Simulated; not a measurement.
# SiNi3 (Pm-3m): notebook, part 2 of 2

The steps go on from the part before.

**3. Relaxation of cell and atoms, PBEsol, collinear spin, ferromagnetic start, target pressure 5 GPa, at which the enthalpy is minimised**

input.yaml reads:

```yaml
crystal:
  lattice:
    - [3.542, 0.0, 0.0]
    - [0.0, 3.542, 0.0]
    - [0.0, 0.0, 3.542]
  atoms:
    - { symbol: Ni, position: [0.5, 0.5, 0.0], spin: 1.0 }
    - { symbol: Ni, position: [0.5, 0.0, 0.5], spin: 1.0 }
    - { symbol: Ni, position: [0.0, 0.5, 0.5], spin: 1.0 }
    - { symbol: Si, position: [0.0, 0.0, 0.0] }
kpoints:
  mp_grid: { grid: [8, 8, 8] }
scf:
  occupations: { method: fermi_dirac, width: 0.05 }
hamiltonian:
  xc: pbesol
  pseudopotentials: { kind: all_electron, lapw: { basis_error: 0.002 } }
magnetization:
  spin_polarized: true
output:
  forces: true
  stress: true
relax:
  f_tol: 0.01
  max_steps: 60
  cell: { p_target: 5 }
```

Potentials or basis: all-electron LAPW, scalar-relativistic.

Command:

```console
dft run input.yaml --threads 4 --pin off --max-ram 12288MiB --backend cpu --events-out ev --progress --plain --runs-dir out
```

What it wrote:

```text
Warning: RAYON_NUM_THREADS=4 ignored (pool sized by the plan → 4); use --threads N
The last accepted step is kept in <dir> (removed where the run ends without a failure and the disk answers)
LAPW: plane waves up to 8.931 Å⁻¹, error target 2.0e-3 eV per atom; small_component_spin mean_spin; Si in spheres of 1.215 Å, 12 of its electrons in bands, Dirac shells []; Ni in spheres of 1.215 Å, 18 of its electrons in bands, Dirac shells [] (how accurate: hamiltonian.pseudopotentials.lapw.basis_error, Limitations)
Engine: dft, x86_64-unknown-linux-gnu
Pseudopotentials: kind: all_electron
Pseudopotential: Ni, LAPW, valence charge 18, lapw/all_electron/scalar/gaussian/Ni, Koelling and Harmon's equation, gaussian nucleus
Pseudopotential: Si, LAPW, valence charge 12, lapw/all_electron/scalar/gaussian/Si, Koelling and Harmon's equation, gaussian nucleus
Functional definition: PBEsol
  exchange = pbesol_x
  correlation = pbesol_c
Crystal: 4 atoms, lattice volume = 44.437 Å³
Basis set: ecut = 303.9125591678935 eV, 515 PW (Γ), exchange–correlation at level 2
Bands: 42, of which v1, the nominal top of the filled ones, is band 33 counted from 1 (32 counted from 0)
Symmetry: 48 space group operations
Space group: Pm-3m (ITA 221), of the structure as read, at distance tolerance 3.5e-5 Å
Magnetic group: BNS 221.92 (UNI 1594), of the structure as read, at distance tolerance 3.5e-5 Å
k-points: 35 of 512
Non-local potential: Ni, projectors of the file, none
Non-local potential: Si, projectors of the file, none
Initial density: superposition of atomic densities (chi_scale 0.1, normalization cell)
Starting moments: Σ|m| = 3 μB on 3 of 4 sites
Initial wavefunctions: plane waves of lowest kinetic energy (no species holds an atomic orbital)
Functional: x = pbesol(κ = 0.804, μ = 0.12345679012345678), c = pbesol(β = 0.046)
iter 1 solved again at ethr=1.16e-3 eV; its pass at ethr=1.00e-1 eV (dr2=7.69e-1 eV) is discarded
SCF iter   1: F=—  HF=-131923.950553 eV  |F-HF|=—  |Δ(HF+E_count)|=         —  Δρ=3.17e-2 (↑2.19e-2 ↓3.17e-2)  dr2=7.68e-1  dr2_m=2.19e-1  M=1.259 μB ∫|m|=1.759 μB  β_m=0.30  ethr=1.16e-3  ⟨swp⟩=2.1  Hψ=21078  notcnv=0
[... 97 lines left out ...]
Internal energy: -131924.430071 eV  (E = F + TS)
E sigma→0 (E₀):  -131924.438652 eV
Entropy (-TS):   -0.017162 eV (-4.291 meV/atom)
Fermi energy:    19.374480 eV
--- Per-component energies (eV) ---
  E_band       = -1396.646550
  E_kinetic    = 133920.747722
  E_xc         = -5645.112330
  E_electrostatic = -260200.065463  (all electrons and nuclei)
  E_smearing   = -0.017162  (= −TS)
  E_closure    = 0.000000  (closes the sum)
  E_atoms      = -131893.247205  (free atoms, spherical and without spin; not in F)
  Σ components = -131924.447233   (vs F -131924.447233, Δ=0.00e0)
  Basis errors (estimates in eV, not in F): energy 4.1e-4 per atom: plane waves 3.6e-4 (1.9e-4 summed), levels above the bands 4.5e-101, relativity 1.9e-8, radial functions 5.1e-5, core shells 1.2e-9; eigenvalues (radial functions only) 1.4e-6; not estimated: angular momenta, meshes, grids; target (lapw.basis_error) 2.0e-3; muffin-tin radii Si 1.179 Å, Ni 1.179 Å
--- Forces (eV/Å), atoms counted from 1 ---
  atom   1  Ni    -0.00000000     0.00000000     0.00000000
  atom   2  Ni     0.00000000     0.00000000    -0.00000000
  atom   3  Ni    -0.00000000    -0.00000000    -0.00000000
  atom   4  Si     0.00000000    -0.00000000     0.00000000
  max |Σ_I F_I| component: 2.61e-31 eV/Å
--- Stress (GPa, compression-positive) ---
        4.999053      -0.000000       0.000000
       -0.000000       4.999053       0.000000
        0.000000       0.000000       4.999053
  P = ⅓ Tr σ = 4.9991 GPa (49.991 kbar)
--- Relaxed structure (5 steps of the walk, 5 accepted, 1 SCFs on fresh bases) ---
  F+E_penalty+E_count = -131924.44723285 eV   max|allowed force component| = 4.088e-31 eV/Å   (the final SCF, on the basis selected at the relaxed cell)
  cell:  # Å, volume = 40.6424 Å³
    - [3.4381618182012867, 2.0663623361654715e-34, -2.86883314632682e-34]
    - [-1.1435209044799213e-34, 3.4381618182012867, 1.6049416203226965e-35]
    - [-2.86883314632682e-34, 0.0, 3.438161818201287]
  atoms:
    - { symbol: Ni, position: [0.5, 0.5, 3.185981300930487e-37] }
    - { symbol: Ni, position: [0.5, -8.495950135781365e-37, 0.5] }
    - { symbol: Ni, position: [1.9823883650195398e-36, 0.5, 0.5] }
    - { symbol: Si, position: [-8.49595013577416e-37, 8.495950135815393e-37, -1.0619937669737997e-37] }
```

Run time: 33 s. Hardware: 4 threads of Intel Xeon 6975P-C (Granite Rapids), shared host; peak memory 0.76 GiB.

What came out:

| Item | Value |
| --- | --- |
| Free energy | -131924.4472 eV |
| Relaxed volume | 10.16 Å³/atom |
| Relaxed cell | a = 3.438 Å, b = 3.438 Å, c = 3.438 Å, α = 90.00°, β = 90.00°, γ = 90.00° |
| Space group after relaxing (to 0.05 Å) | Pm-3m (No. 221) |
| Energy change on relaxing (the enthalpy is what falls) | -32.0 meV/atom |
| Ionic steps | 6 |
| Pressure after relaxing | 5.0 GPa |
| Net moment | 0.00 μB per cell |
| Absolute moment | 0.00 μB per cell |

Step by step:
```csv
step,energy change (eV),largest force (eV/Å),volume (Å³)
1,0.0000,0.0000,44.44
2,-0.1324,0.0000,42.14
3,-0.1183,0.0000,40.38
4,-0.1286,0.0000,40.66
5,-0.1280,0.0000,40.64
6,-0.1280,0.0000,40.64
```

Final structure:
```xyz
4
Lattice="3.4382 0.0000 0.0000 0.0000 3.4382 0.0000 0.0000 0.0000 3.4382" Properties=species:S:1:pos:R:3 pbc="T T T"
Ni    1.7191    1.7191    0.0000
Ni    1.7191    0.0000    1.7191
Ni    0.0000    1.7191    1.7191
Si    0.0000    0.0000    0.0000
```

Caveat: the starting moments weren't kept.

**4. Relaxation of cell and atoms, PBEsol, collinear spin, ferromagnetic start, target pressure 10 GPa, at which the enthalpy is minimised**

input.yaml, as its differences from that of step 3:

```diff
@@ -25,2 +25,2 @@
   max_steps: 60
-  cell: { p_target: 5 }
+  cell: { p_target: 10 }
```

Command:

```console
dft run input.yaml --threads 4 --pin off --max-ram 12288MiB --backend cpu --events-out ev --progress --plain --runs-dir out
```

Run time: 31 s. Hardware: 4 threads of Intel Xeon 6975P-C (Granite Rapids), shared host; peak memory 0.76 GiB.

Results (log left out):

* Free energy: -131924.4133 eV
* Relaxed volume: 9.98 Å³/atom
* Relaxed cell: a = 3.417 Å, b = 3.417 Å, c = 3.417 Å, α = 90.00°, β = 90.00°, γ = 90.00°
* Space group after relaxing (to 0.05 Å): Pm-3m (No. 221)
* Energy change on relaxing (the enthalpy is what falls): -23.5 meV/atom
* Ionic steps: 5
* Pressure after relaxing: 10.0 GPa
* Net moment: 0.00 μB per cell
* Absolute moment: 0.00 μB per cell

Step by step:
```csv
step,energy change (eV),largest force (eV/Å),volume (Å³)
1,0.0000,0.0000,44.44
2,-0.1403,0.0000,41.55
3,-0.0696,0.0000,39.56
4,-0.0941,0.0000,39.91
5,-0.0941,0.0000,39.91
```

Final structure:
```
Ni Si
1.0
     3.41746    0.00000    0.00000
     0.00000    3.41746    0.00000
     0.00000    0.00000    3.41746
Ni Si
3 1
Direct
  0.50000 0.50000 0.00000
  0.50000 0.00000 0.50000
  0.00000 0.50000 0.50000
  0.00000 0.00000 0.00000
```

Caveat: the starting moments weren't kept.

**5. Relaxation of cell and atoms, PBEsol, collinear spin, ferromagnetic start, target pressure 20 GPa, at which the enthalpy is minimised**

input.yaml, as its differences from that of step 4:

```diff
@@ -25,2 +25,2 @@
   max_steps: 60
-  cell: { p_target: 10 }
+  cell: { p_target: 20 }
```

Command:

```console
dft run input.yaml --threads 4 --pin off --max-ram 12288MiB --backend cpu --events-out ev --progress --plain --runs-dir out
```

Run time: 35 s. Hardware: 4 threads of Intel Xeon 6975P-C (Granite Rapids), shared host; peak memory 0.74 GiB.

Results (log left out):

```yaml
Free_energy: -131924.2948 eV
Relaxed_volume: 9.66 Å³/atom
Relaxed_cell: a = 3.381 Å, b = 3.381 Å, c = 3.381 Å, α = 90.00°, β = 90.00°, γ = 90.00°
Space_group_after_relaxing_to_0.05_Å: Pm-3m (No. 221)
Energy_change_on_relaxing_the_enthalpy_is_what_falls: +6.1 meV/atom
Ionic_steps: 6
Pressure_after_relaxing: 20.0 GPa
Net_moment: 0.00 μB per cell
Absolute_moment: 0.00 μB per cell
```

Step by step:
```tsv
step	energy change (eV)	largest force (eV/Å)	volume (Å³)
1	0.0000	0.0000	44.44
2	-0.1189	0.0000	40.39
3	0.0890	0.0000	38.16
4	0.0236	0.0000	38.64
5	0.0245	0.0000	38.63
6	0.0245	0.0000	38.63
```

Final structure:
```xyz
4
Lattice="3.3805 0.0000 0.0000 0.0000 3.3805 0.0000 0.0000 0.0000 3.3805" Properties=species:S:1:pos:R:3 pbc="T T T"
Ni    1.6903    1.6903    0.0000
Ni    1.6903    0.0000    1.6903
Ni    0.0000    1.6903    1.6903
Si    0.0000    0.0000    0.0000
```

Caveat: the starting moments weren't kept.

**6. Relaxation of cell and atoms, PBEsol, collinear spin, ferromagnetic start, target pressure 30 GPa, at which the enthalpy is minimised**

input.yaml, as its differences from that of step 5:

```diff
@@ -25,2 +25,2 @@
   max_steps: 60
-  cell: { p_target: 20 }
+  cell: { p_target: 30 }
```

Potentials or basis: all-electron LAPW, scalar-relativistic.

Command:

```console
dft run input.yaml --threads 4 --pin off --max-ram 12288MiB --backend cpu --events-out ev --progress --plain --runs-dir out
```

Run time: 37 s. Hardware: 4 threads of Intel Xeon 6975P-C (Granite Rapids), shared host; peak memory 0.76 GiB.

Results (log left out):

- Free energy: -131924.1263 eV
- Relaxed volume: 9.39 Å³/atom
- Relaxed cell: a = 3.349 Å, b = 3.349 Å, c = 3.349 Å, α = 90.00°, β = 90.00°, γ = 90.00°
- Space group after relaxing (to 0.05 Å): Pm-3m (No. 221)
- Energy change on relaxing (the enthalpy is what falls): +48.2 meV/atom
- Ionic steps: 6
- Pressure after relaxing: 30.0 GPa
- Net moment: 0.00 μB per cell
- Absolute moment: 0.00 μB per cell

The path:
| step | energy change (eV) | largest force (eV/Å) | volume (Å³) |
| --- | --- | --- | --- |
| 1 | 0.0000 | 0.0000 | 44.44 |
| 2 | -0.0433 | 0.0000 | 39.26 |
| 3 | 0.3017 | 0.0000 | 37.01 |
| 4 | 0.1906 | 0.0000 | 37.56 |
| 5 | 0.1929 | 0.0000 | 37.55 |
| 6 | 0.1929 | 0.0000 | 37.55 |

Final structure:
```xyz
4
Lattice="3.3486 0.0000 0.0000 0.0000 3.3486 0.0000 0.0000 0.0000 3.3486" Properties=species:S:1:pos:R:3 pbc="T T T"
Ni    1.6743    1.6743    0.0000
Ni    1.6743    0.0000    1.6743
Ni    0.0000    1.6743    1.6743
Si    0.0000    0.0000    0.0000
```

Caveat: the volume moved by over 15 %; the starting moments weren't kept.

**7. Overview**

```tsv
cell	pressure (GPa)	moment (μB)
relaxed	0.0	0.00
relaxed to 5 GPa	5.0	0.00
relaxed to 10 GPa	10.0	0.00
relaxed to 20 GPa	20.0	0.00
relaxed to 30 GPa	30.0	0.00
```

Alike in all rows: task relaxation of cell and atoms; level PBEsol; potentials or basis all-electron LAPW, scalar-relativistic; spin collinear, ferromagnetic start; k mesh 8 × 8 × 8; smearing fermi-dirac 0.05 eV; basis error allowed 0.002 eV/atom.

Caveats: the starting moments weren't kept; the volume moved by over 15 % (some runs).

Compare energies only between runs with the same functional and basis.
